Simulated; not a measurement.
A vibration from a frozen displacement in TiRh

The calculation used DFT LDA, scalar-relativistic, plane waves, PAW. Settings: plane waves to 420 eV, k-mesh 16×16×16 (Γ-centred), Gaussian smearing 0.15 eV. No spin polarisation. Energies are free energies at this smearing, counted from the undisturbed cell; pressure is positive in compression.

The starting cell (as given, not relaxed at this level; it stands at -13.2 GPa, and it needn't be the usual structure):

```
Ti Rh
1.0
     3.11520    0.00000    0.00000
     0.00000    3.11520    0.00000
     0.00000    0.00000    3.11520
Ti Rh
1 1
Direct
  0.50000 0.50000 0.50000
  0.00000 0.00000 0.00000
```

Every Ti atom is moved by x along the Cartesian unit vector (-0.577, -0.577, -0.577); the cell and all other atoms stay fixed. The cell's volume is 30.23 Å³; the moved atoms weigh 47.867 u together and the others 102.906 u.

```csv
x (Å),ΔE (meV/cell),total force on the moved atoms along the move (eV/Å),pressure (GPa)
-0.1000,14.66,0.2965,-12.6337
-0.0500,3.64,0.1457,-13.0301
0.0000,0.00,0.0000,-13.1610
0.0750,8.21,-0.2201,-12.8656
```

Question: What frequency belongs to this motion?

Answer: The force constant is k = −dF/dx = 2.922 eV/Å², from the parabola through x = -0.0500, 0 and 0.0750. In every cell the moved atoms swing against the rest, so the mass is μ = m₁m₂/(m₁ + m₂) = 32.670 u, and ν̃ = 521.5 cm⁻¹ × √(|k|/μ) = 156 cm⁻¹, at this cell's pressure of -13.2 GPa. To first order in x, and within 1 %, the force on every atom lies along the move and, within each of the two groups, in proportion to the atom's mass, so this is itself a mode at the zone centre of this cell.

Question: How far does the harmonic law reach?

Answer: At x = -0.100 Å, kx²/2 = 14.61 meV against the computed 14.66 meV (+0.4 %): the well is still close to harmonic there.

In a metal these slopes depend on the k mesh and the smearing.

Time and hardware: 4 of the runs behind this (LDA single point; inputs of 2 atoms) needed 5.6 to 19 s of wall time each, on one thread (processor not recorded). The program was a development build.
